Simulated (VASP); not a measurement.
A calculation with VASP 6.6.1 of Cu2WSe4 (native input, structure from a POSCAR):

File INCAR:

```
ALGO     = Normal         # electronic algorithm
EDIFF    = 1E-6           # SCF threshold, eV
ENCUT    = 520            # plane-wave cutoff, eV
GGA      = PS             # functional
ISIF     = 2              # what is computed and relaxed
ISMEAR   = 0              # smearing method
LASPH    = True           # aspherical terms in the spheres
LCHARG   = False          # write CHGCAR
LREAL    = False          # projectors in reciprocal space
LWAVE    = False          # write WAVECAR
NBANDS   = 39             # bands
NELM     = 100            # most SCF steps
PREC     = Accurate       # precision mode
SIGMA    = 0.02           # smearing width, eV
```

File KPOINTS:

```
k-points
0
Gamma
  7 7 7
```

The input POSCAR:

```
Cu2WSe4
6.8479
   -0.405971585450      0.405971585450      0.818756814498
    0.405971585450     -0.405971585450      0.818756814498
    0.405971585450      0.405971585450     -0.818756814498
W Se Cu
1 4 2
Direct
    0.0000000000      0.0000000000      0.0000000000
    0.1171296900      0.1171296900      0.4844645300
    0.6326651600      0.6326651600      0.5155354700
    0.3673348400      0.8828703100      0.0000000000
    0.8828703100      0.3673348400      0.0000000000
    0.5000000000      0.0000000000      0.5000000000
    0.0000000000      0.5000000000      0.5000000000
```

Potentials or basis: VASP PAW PBE potentials, release 64 (W_sv, Se, Cu).

Launch:

```sh
$ cat potpaw_PBE.64/W_sv/POTCAR potpaw_PBE.64/Se/POTCAR potpaw_PBE.64/Cu/POTCAR > POTCAR
$ mpirun -np 1 vasp_std > vasp.out
```

The cell comes from a database or a generator and needn't be the stable form of this composition.

Problem. Write the same calculation in another form: ASE script, structure typed inline.

Solution. As run:

The input run.py:

```python
from ase import Atoms
from ase.calculators.vasp import Vasp
from ase.dft.bandgap import bandgap

atoms = Atoms(
    ['W', 'Se', 'Se', 'Se', 'Se', 'Cu', 'Cu'],
    cell=[[-2.78005282, 2.78005282, 5.60676479], [2.78005282, -2.78005282, 5.60676479], [2.78005282, 2.78005282, -5.60676479]],
    scaled_positions=[[0.0, 0.0, 0.0], [0.11712969, 0.11712969, 0.48446453], [0.63266516, 0.63266516, 0.51553547], [0.36733484, 0.88287031, 0.0], [0.88287031, 0.36733484, 0.0], [0.5, 0.0, 0.5], [0.0, 0.5, 0.5]],
    pbc=True,
)
calc = Vasp(
    directory='calc',
    xc='pbesol',
    pp='PBE',
    setups={'base': 'minimal', 'W': '_sv'},
    prec='Accurate',
    encut=520,
    ediff=1e-06,
    ismear=0,
    sigma=0.02,
    lreal=False,
    lasph=True,
    nelm=80,
    algo='Normal',
    isif=2,
    lwave=False,
    lcharg=False,
    kpts=[7, 7, 7],
    gamma=True,
)
atoms.calc = calc

print('energy (eV):', atoms.get_potential_energy())
print('free energy (eV):', atoms.get_potential_energy(force_consistent=True))
print('forces (eV/A):')
print(atoms.get_forces())
print('stress (eV/A^3, Voigt):', atoms.get_stress())
print('Fermi level (eV):', calc.get_fermi_level())
gap, top, bottom = bandgap(calc)
print('band gap (eV):', gap, 'from (spin, k, band)', top, 'to', bottom)
```

Potentials or basis: VASP PAW PBE potentials, release 64 (W_sv, Se, Cu).

Run with:

```sh
$ python run.py
```

Both were run:

|  | native input, structure from a POSCAR | ASE script, structure typed inline |
| --- | --- | --- |
| Pressure | -1.0 GPa | -1.0 GPa |
| Largest force | 0.042 eV/Å | 0.042 eV/Å |
| Band gap on the k mesh | 1.34 eV, indirect (least direct gap 1.57 eV) | 1.34 eV, indirect (least direct gap 1.57 eV) |

Keys that steer only the numerical path or the files written may differ.

Caveat: the PAW data sets were made with another functional, which shifts forces and pressure a little; spin-orbit coupling is left out, which moves the levels of the heavy elements; an odd mesh through Γ misses points on the zone boundary, where band edges often lie.

Cost: of two timed runs behind this (PBEsol single point; inputs of 7 atoms), the shorter needed 12 min of wall time and the longer 13 min, on one MPI rank of Intel Xeon Platinum 8375C (Ice Lake). The hosts were shared with other jobs, which can slow a run.
